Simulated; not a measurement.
## Gradients around a point defect in ZnS with Cu replacing Zn

Defect: Cu replacing Zn, cell charge -1, 54 atoms; a supercell of ZnS (zinc blende type, F-43m) built from a structure deposited in the COD (the entry's cell lengths or inner coordinates differ somewhat from later room-temperature determinations), with all atoms left at the host's positions.

Space group F-43m (No. 216); a = 16.2120 Å.

```
site  Wyckoff  site symmetry       x       y       z
  Cu       4a           -43m  0.5000  0.0000  0.5000
 Zn2      48h            ..m  0.6667  0.0000  0.6667
 Zn5      16e            .3m  0.8333  0.8333  0.6667
 Zn9      16e            .3m  0.1667  0.6667  0.8333
Zn15      24f           2.mm  0.0000  0.6667  0.0000
 S28      16e            .3m  0.4167  0.0833  0.4167
 S30      24g           2.mm  0.7500  0.0833  0.7500
 S32      48h            ..m  0.7500  0.9167  0.5833
 S41       4d           -43m  0.7500  0.7500  0.7500
 S45      16e            .3m  0.0833  0.5833  0.9167
```

One atom of each set is listed; the run and its k-mesh use a cell of 54 atoms with edges of 11.46, 11.46, 11.46 Å.

Method: Kohn–Sham DFT, PBE, plane waves and PAW, scalar-relativistic, 420 eV cutoff, Γ-centred 2×2×2 k-points, Fermi–Dirac smearing 0.01 eV, cell charge -1.

C_Q = eQV_zz/h, which is 24.18 MHz for Q = 1 b and V_zz = 10²¹ V/m²; η = (V_xx − V_yy)/V_zz.

Moments used: Q(63Cu) = -220.0 mb; Q(33S) = -69.40 mb; Q(67Zn) = 122.0 mb.

Q: List the sites by distance from the defect with their parameters.

A: The run is not spin-polarised.

```json
{"site": "Cu", "atoms alike": "1", "distance (Å)": "0.00", "to the next image (Å)": "11.46", "V_zz (10²¹ V/m²)": "0.00", "η": "–", "C_Q (MHz)": "0"}
{"site": "S28", "atoms alike": "4", "distance (Å)": "2.34", "to the next image (Å)": "9.65", "V_zz (10²¹ V/m²)": "-3.73", "η": "0.00", "C_Q (MHz)": "6.26"}
{"site": "Zn2", "atoms alike": "12", "distance (Å)": "3.82", "to the next image (Å)": "7.64", "V_zz (10²¹ V/m²)": "-1.00", "η": "0.48", "C_Q (MHz)": "-2.94"}
{"site": "S32", "atoms alike": "12", "distance (Å)": "4.48", "to the next image (Å)": "7.99", "V_zz (10²¹ V/m²)": "0.51", "η": "0.10", "C_Q (MHz)": "-0.861"}
{"site": "Zn15", "atoms alike": "6", "distance (Å)": "5.40", "to the next image (Å)": "8.54", "V_zz (10²¹ V/m²)": "-0.17", "η": "0.73", "C_Q (MHz)": "-0.495"}
{"site": "S30", "atoms alike": "6", "distance (Å)": "5.89", "to the next image (Å)": "5.89", "V_zz (10²¹ V/m²)": "-0.99", "η": "0.32", "C_Q (MHz)": "1.66"}
{"site": "Zn5", "atoms alike": "4", "distance (Å)": "6.62", "to the next image (Å)": "6.62", "V_zz (10²¹ V/m²)": "0.22", "η": "0.00", "C_Q (MHz)": "0.652"}
{"site": "S41", "atoms alike": "1", "distance (Å)": "7.02", "to the next image (Å)": "7.02", "V_zz (10²¹ V/m²)": "0.00", "η": "–", "C_Q (MHz)": "0"}
```

The nearest sites are listed, then the nearest (where missing) and the farthest of each element: 8 of 10 sites, with |V_zz| up to 0.28 on the others.

In the pure host every site is cubic and has no gradient, so all of these come from the defect and its images.

The impurity has 4 S at 2.34 Å.

The defect repeats with the cell of 54 atoms, so it feels its images. S30, Zn5 and S41 lie about as near to a second image as to the first, so V_zz and η there (zeros too) aren't those beside a lone defect. A uniform background compensates the cell's charge. The neighbours have not yet relaxed around the defect (largest force 0.38 eV/Å), and relaxing can change the values around it severalfold.

Run time: a run of the calculation behind this (54 atoms in its input) took 36 s (wall time) on 4 threads of Arm Neoverse V2, with a peak memory of 4.6 GiB. Launch command: `dft run input.yaml --threads 4 --pin off --max-ram 8192MiB --backend cpu --events-out ev --progress --plain --runs-dir out`. The machine was shared, and the program was a development build.
